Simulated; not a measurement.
# CsI (Pm-3m): further runs

One crystal, CsI, is run at these levels: rPW86-PBE; tasks: single point, equation of state.

Everything below comes from runs of the program. Logs are shortened: lines on timing, memory, paths and dates and some standing lists are left out, and cuts for length are marked.

## (1) Starting point

The structure is cubic, space group Pm-3m (No. 221). The conventional cell has a = 4.567 Å, b = 4.567 Å, c = 4.567 Å, α = 90.00°, β = 90.00°, γ = 90.00°. Cs (site symmetry m-3m) has 8 I at 3.95 Å as nearest neighbours. I (site symmetry m-3m) has 8 Cs at 3.95 Å as nearest neighbours.

## (2) Single point, rPW86-PBE, 44.76 Å³/atom (volume scaled by 0.94)

The input, input.yaml:

```yaml
crystal:
  lattice:
    - [4.4734758827, 0.0, 0.0]
    - [0.0, 4.4734758827, 0.0]
    - [0.0, 0.0, 4.4734758827]
  atoms:
    - { symbol: Cs, position: [0.0, 0.0, 0.0] }
    - { symbol: I, position: [0.5, 0.5, 0.5] }
hamiltonian:
  xc: { exchange: rpw86, correlation: pbe }
  pseudopotentials: { kind: paw }
kpoints:
  mp_grid: { grid: [6, 6, 6] }
scf:
  occupations: { method: fermi_dirac, width: 0.05 }
output:
  forces: true
  stress: true
  eigenvalues: true
```

Potentials or basis: built-in PAW.

Launch:

```sh
$ dft run input.yaml --threads 2 --pin off --max-ram 5120MiB --backend cpu --events-out ev --progress --plain --runs-dir out
```

The program printed:

```text
Warning: RAYON_NUM_THREADS=2 ignored (pool sized by the plan → 2); use --threads N
Engine: dft, aarch64-unknown-linux-gnu
Pseudopotentials: kind: paw
Pseudopotential: Cs, paw, valence charge 9, recommended cutoff 420 eV (normal), Cs.paw
Pseudopotential: I, paw, valence charge 17, recommended cutoff 420 eV (normal), I.paw
Functional definition: unnamed
  exchange = rpw86_x
  correlation = pbe_c
Crystal: 2 atoms, lattice volume = 89.523 Å³
Basis set: ecut = 420 eV, 1743 PW (Γ), exchange–correlation on 60×60×60 points (8 copies of the dense FFT grid, shifted against one another)
Bands: 17, of which v1, the nominal top of the filled ones, is band 13 counted from 1 (12 counted from 0)
Symmetry: 48 space group operations
Space group: Pm-3m (ITA 221), of the structure as read, at distance tolerance 4.5e-5 Å
k-points: 20 of 216
Non-local potential: Cs, projectors of the file, l = 0: 3, l = 1: 2, l = 2: 2, l = 3: 2
Non-local potential: I, projectors of the file, l = 0: 2, l = 1: 2, l = 2: 2, l = 3: 2
PAW form: soft (Blöchl's): semilocal exchange-correlation on the pseudo side does not see the compensation charge
PAW frozen core: Cs, regenerated for the run's functional, and the local potential with it (the file was generated under x = pbe(κ = 0.804, μ = 0.2195149727645171), c = pbe(β = 0.06672455060314922))
PAW frozen core: I, regenerated for the run's functional, and the local potential with it (the file was generated under x = pbe(κ = 0.804, μ = 0.2195149727645171), c = pbe(β = 0.06672455060314922))
PAW one-centre angular grid: Cs, 194 points (default); XC on 96 Gauss nodes
PAW one-centre angular grid: I, 590 points (default); XC on 96 Gauss nodes
Initial density: superposition of atomic densities (neutral atoms: chi_scale 0, normalization atom), corrected by the library's trained network
Initial wavefunctions: pseudopotential atomic-orbital guess
Functional: x = rpw86, c = pbe(β = 0.06672455060314922)
SCF iter   1: F=—  HF=-13294.304836 eV  |F-HF|=—  |Δ(HF+E_count)|=         —  Δρ=1.90e-3  dr2=4.10e-3  ethr=1.77e-3  ⟨swp⟩=8.4  Hψ=1975  notcnv=0
preconditioner: auto → Resta (q_TF=auto, 2.220 Å⁻¹)  ε∞=2.8  [insulator: Δε(μ)=3.987 eV  Ē_g=10.855 eV  σ=0.050 eV  W_gap=1.00  n_scr=18 (ndim 8)  ℏωp=14.7 eV  f_vac=0.007  D(μ)=0.00/eV (n_scr^D=0)  ε∞_Penn≈2.8]
SCF iter   2: F=—  HF=-13294.304050 eV  |F-HF|=—  |Δ(HF+E_count)|=   7.86e-4  Δρ=9.91e-4  dr2=1.03e-3  ethr=1.58e-5  ⟨swp⟩=2.1  Hψ=695  notcnv=0
SCF iter   3: F=—  HF=-13294.303904 eV  |F-HF|=—  |Δ(HF+E_count)|=   1.46e-4  Δρ=1.59e-4  dr2=2.64e-5  ethr=3.96e-6  ⟨swp⟩=2.0  Hψ=439  notcnv=0
SCF iter   4: F=—  HF=-13294.303445 eV  |F-HF|=—  |Δ(HF+E_count)|=   4.58e-4  Δρ=4.83e-5  dr2=2.20e-6  ethr=1.02e-7  ⟨swp⟩=2.7  Hψ=657  notcnv=0
iter 5 did not close the SCF: its close was put off for the readings that it lacked (scf_convergence_deferred on its scf_iter line)
SCF iter   5: F=-13294.303446 eV  HF=-13294.303446 eV  |F-HF|=8.11e-8  |Δ(HF+E_count)|=   4.26e-7  Δρ=1.07e-5  dr2=8.81e-8  ethr=8.46e-9  ⟨swp⟩=2.7  Hψ=613  notcnv=0
SCF iter   6: F=-13294.303446 eV  HF=-13294.303446 eV  |F-HF|=2.49e-10  |Δ(HF+E_count)|=   9.59e-8  Δρ=1.44e-6  dr2=2.95e-9  ethr=3.39e-10  ⟨swp⟩=4.7  Hψ=1746  notcnv=0
SCF 1 converged in 6 iterations: F = -13294.303446 eV  dr2 = 2.95e-9
SCF converged after 6 iterations
Free energy (F): -13294.303446 eV
Harris-Foulkes:  -13294.303446 eV  (|F-HF|=2.49e-10)
Internal energy: -13294.303446 eV  (E = F + TS)
E sigma→0 (E₀):  -13294.303446 eV
Fermi energy:    6.663922 eV
--- Per-component energies (eV) ---
  E_band       = -417.981731
  E_kinetic    = 331.862304
  E_local      = -2370.659438  (includes V_loc(G=0)·N_el)
  E_nonlocal   = -65.416533
  E_hartree    = 1189.186509
  E_xc         = -306.132547
  E_vxc        = -256.520044  (∫ρ·V_xc dr)
  E_paw        = -9988.396392  (= ΣΔE_a)
  E_vpaw       = -435.623584  (= ΣTr[D̂ρ^β])
  E_aug_tail   = -0.000026  (compensation charges beyond the density's cutoff)
  E_ewald      = -2084.543758
  E_core_change = -0.203566  (= ΣΔE_core)
  E_smearing   = -0.000000  (= −TS)
  E_closure    = 0.000000  (closes the sum)
  Σ components = -13294.303446   (vs F -13294.303446, Δ=0.00e0)
--- Forces (eV/Å), atoms counted from 1 ---
  atom   1  Cs    -0.00000000     0.00000000     0.00000000
  atom   2  I      0.00000000    -0.00000000    -0.00000000
  max |Σ_I F_I| component: 8.41e-30 eV/Å
--- Stress (GPa, compression-positive) ---
        2.296467       0.000000       0.000000
        0.000000       2.296467       0.000000
        0.000000       0.000000       2.296467
  P = ⅓ Tr σ = 2.2965 GPa (22.965 kbar)
--- Band table (eV; the first three rows and the last of 20) ---
  k-point 0: bands = ["-38.3170", "-38.3170", "-38.3170", "-38.3152", "-38.3152", "-15.6435", "-6.1344", "-2.3483", "-2.3483", "-2.3483", "4.5608", "4.5608", "4.5608", "8.6373", "8.6425", "8.6425", "12.4767"]
  k-point 1: bands = ["-38.3171", "-38.3171", "-38.3171", "-38.3152", "-38.3152", "-15.6351", "-6.1410", "-2.3928", "-2.3276", "-2.3276", "4.0259", "4.5105", "4.5105", "8.8148", "9.1548", "9.4222", "12.3798"]
  k-point 2: bands = ["-38.3171", "-38.3171", "-38.3170", "-38.3152", "-38.3150", "-15.6182", "-6.1578", "-2.4636", "-2.2855", "-2.2855", "3.2319", "4.4066", "4.4066", "9.2924", "10.4292", "10.8351", "12.0509"]
  k-point 19: bands = ["-38.3171", "-38.3171", "-38.3171", "-38.3148", "-38.3148", "-15.5522", "-5.8099", "-2.6526", "-2.6526", "-2.6526", "3.1547", "3.1547", "3.1547", "11.9902", "11.9902", "11.9902", "12.7505"]
```

Wall time 1 s (2 threads of Arm Neoverse V2, shared host); peak memory 0.34 GiB.

Results:

```
Free energy            : -13294.3034 eV
Pressure               : 2.3 GPa
Band gap on the k mesh : 4.01 eV, indirect (least direct gap 4.08 eV)
```

Caveat: spin-orbit coupling is left out, which moves the levels of the heavy elements; the PAW data sets come from PBE, with cores solved anew for the run's functional, which leaves a small shift of forces and pressure.

## (3) Single point, rPW86-PBE, 45.71 Å³/atom (volume scaled by 0.96)

Edit input.yaml of step 2 so:

```diff
@@ -2,5 +2,5 @@
   lattice:
-    - [4.4734758827, 0.0, 0.0]
-    - [0.0, 4.4734758827, 0.0]
-    - [0.0, 0.0, 4.4734758827]
+    - [4.5049802719, 0.0, 0.0]
+    - [0.0, 4.5049802719, 0.0]
+    - [0.0, 0.0, 4.5049802719]
   atoms:
```

Potentials or basis: built-in PAW.

Launch:

```sh
$ dft run input.yaml --threads 2 --pin off --max-ram 5120MiB --backend cpu --events-out ev --progress --plain --runs-dir out
```

Wall time 1 s (2 threads of Arm Neoverse V2, shared host); peak memory 0.35 GiB.

It converged, with:

| Item | Value |
| --- | --- |
| Free energy | -13294.3281 eV |
| Pressure | 1.9 GPa |
| Band gap on the k mesh | 3.92 eV, indirect (least direct gap 4.00 eV) |

Caveat: spin-orbit coupling is left out, which moves the levels of the heavy elements; the PAW data sets come from PBE, with cores solved anew for the run's functional, which leaves a small shift of forces and pressure.

## (4) Single point, rPW86-PBE, 46.67 Å³/atom (volume scaled by 0.98)

Edit input.yaml of step 3 so:

```diff
@@ -2,5 +2,5 @@
   lattice:
-    - [4.5049802719, 0.0, 0.0]
-    - [0.0, 4.5049802719, 0.0]
-    - [0.0, 0.0, 4.5049802719]
+    - [4.5360500832, 0.0, 0.0]
+    - [0.0, 4.5360500832, 0.0]
+    - [0.0, 0.0, 4.5360500832]
   atoms:
@@ -19 +19,5 @@
   eigenvalues: true
+  write_density: true
+  write_potential: true
+  elf: true
+  volumetric_format: npy
```

Launch:

```sh
$ dft run input.yaml --threads 2 --pin off --max-ram 5120MiB --backend cpu --events-out ev --progress --plain --runs-dir out
```

Wall time 1.3 s (2 threads of Arm Neoverse V2, shared host); peak memory 0.35 GiB.

It converged, with:

- Free energy: -13294.3479 eV
- Pressure: 1.5 GPa
- Band gap on the k mesh: 3.85 eV, indirect (least direct gap 3.92 eV)

Caveat: spin-orbit coupling is left out, which moves the levels of the heavy elements; the PAW data sets come from PBE, with cores solved anew for the run's functional, which leaves a small shift of forces and pressure.

## (5) Single point, rPW86-PBE, 47.62 Å³/atom

Edit input.yaml of step 4 so:

```diff
@@ -2,5 +2,5 @@
   lattice:
-    - [4.5360500832, 0.0, 0.0]
-    - [0.0, 4.5360500832, 0.0]
-    - [0.0, 0.0, 4.5360500832]
+    - [4.5667, 0.0, 0.0]
+    - [0.0, 4.5667, 0.0]
+    - [0.0, 0.0, 4.5667]
   atoms:
```

Launch:

```sh
$ dft run input.yaml --threads 2 --pin off --max-ram 5120MiB --backend cpu --events-out ev --progress --plain --runs-dir out
```

It took 1.3 s on 2 threads of Arm Neoverse V2, shared host; peak memory 0.35 GiB.

It converged, with:

| Quantity | Value |
| --- | --- |
| Free energy | -13294.3634 eV |
| Pressure | 1.1 GPa |
| Band gap on the k mesh | 3.77 eV, indirect (least direct gap 3.85 eV) |

Caveat: spin-orbit coupling is left out, which moves the levels of the heavy elements; the PAW data sets come from PBE, with cores solved anew for the run's functional, which leaves a small shift of forces and pressure.

## (6) Single point, rPW86-PBE, 48.57 Å³/atom (volume scaled by 1.02)

Edit input.yaml of step 5 so:

```diff
@@ -2,5 +2,5 @@
   lattice:
-    - [4.5667, 0.0, 0.0]
-    - [0.0, 4.5667, 0.0]
-    - [0.0, 0.0, 4.5667]
+    - [4.5969439277, 0.0, 0.0]
+    - [0.0, 4.5969439277, 0.0]
+    - [0.0, 0.0, 4.5969439277]
   atoms:
@@ -19,5 +19 @@
   eigenvalues: true
-  write_density: true
-  write_potential: true
-  elf: true
-  volumetric_format: npy
```

Potentials or basis: built-in PAW.

Launch:

```sh
$ dft run input.yaml --threads 2 --pin off --max-ram 5120MiB --backend cpu --events-out ev --progress --plain --runs-dir out
```

Wall time 1.1 s (2 threads of Arm Neoverse V2, shared host); peak memory 0.35 GiB.

The run converged. Its results:

```yaml
Free_energy: -13294.3750 eV
Pressure: 0.8 GPa
Band_gap_on_the_k_mesh: 3.70 eV, indirect (least direct gap 3.79 eV)
```

Caveat: spin-orbit coupling is left out, which moves the levels of the heavy elements; the PAW data sets come from PBE, with cores solved anew for the run's functional, which leaves a small shift of forces and pressure.

## (7) Single point, rPW86-PBE, 49.52 Å³/atom (volume scaled by 1.04)

Edit input.yaml of step 6 so:

```diff
@@ -2,5 +2,5 @@
   lattice:
-    - [4.5969439277, 0.0, 0.0]
-    - [0.0, 4.5969439277, 0.0]
-    - [0.0, 0.0, 4.5969439277]
+    - [4.6267950494, 0.0, 0.0]
+    - [0.0, 4.6267950494, 0.0]
+    - [0.0, 0.0, 4.6267950494]
   atoms:
```

Launch:

```sh
$ dft run input.yaml --threads 2 --pin off --max-ram 5120MiB --backend cpu --events-out ev --progress --plain --runs-dir out
```

Run time: 1.1 s. Hardware: 2 threads of Arm Neoverse V2, shared host; peak memory 0.35 GiB.

It converged, with:

```yaml
Free_energy: -13294.3832 eV
Pressure: 0.6 GPa
Band_gap_on_the_k_mesh: 3.64 eV, indirect (least direct gap 3.73 eV)
```

Caveat: spin-orbit coupling is left out, which moves the levels of the heavy elements; the PAW data sets come from PBE, with cores solved anew for the run's functional, which leaves a small shift of forces and pressure.

## (8) Single point, rPW86-PBE, 50.48 Å³/atom (volume scaled by 1.06)

Edit input.yaml of step 7 so:

```diff
@@ -2,5 +2,5 @@
   lattice:
-    - [4.6267950494, 0.0, 0.0]
-    - [0.0, 4.6267950494, 0.0]
-    - [0.0, 0.0, 4.6267950494]
+    - [4.6562658762, 0.0, 0.0]
+    - [0.0, 4.6562658762, 0.0]
+    - [0.0, 0.0, 4.6562658762]
   atoms:
```

Launch:

```sh
$ dft run input.yaml --threads 2 --pin off --max-ram 5120MiB --backend cpu --events-out ev --progress --plain --runs-dir out
```

Run time: 1.1 s. Hardware: 2 threads of Arm Neoverse V2, shared host; peak memory 0.35 GiB.

It converged, with:

```yaml
Free_energy: -13294.3883 eV
Pressure: 0.3 GPa
Band_gap_on_the_k_mesh: 3.57 eV, indirect (least direct gap 3.67 eV)
```

Caveat: spin-orbit coupling is left out, which moves the levels of the heavy elements; the PAW data sets come from PBE, with cores solved anew for the run's functional, which leaves a small shift of forces and pressure.

## (9) Equation of state, rPW86-PBE

Potentials or basis: built-in PAW.

This step only gathers the single runs of the series.

Results:

- Equilibrium volume: 51.84 Å³/atom (rough: see the caveat)
- Bulk modulus: 10.8 GPa (rough)

Energy against volume, from the lowest point:
| volume (Å³/atom) | energy (meV/atom) |
| --- | --- |
| 44.762 | 42.40 |
| 45.714 | 30.07 |
| 46.666 | 20.16 |
| 47.619 | 12.42 |
| 48.571 | 6.62 |
| 49.523 | 2.54 |
| 50.476 | 0.00 |

Caveat: the potentials were made for another functional, which shifts forces and pressure; the minimum lies near or beyond the end of the volumes run.
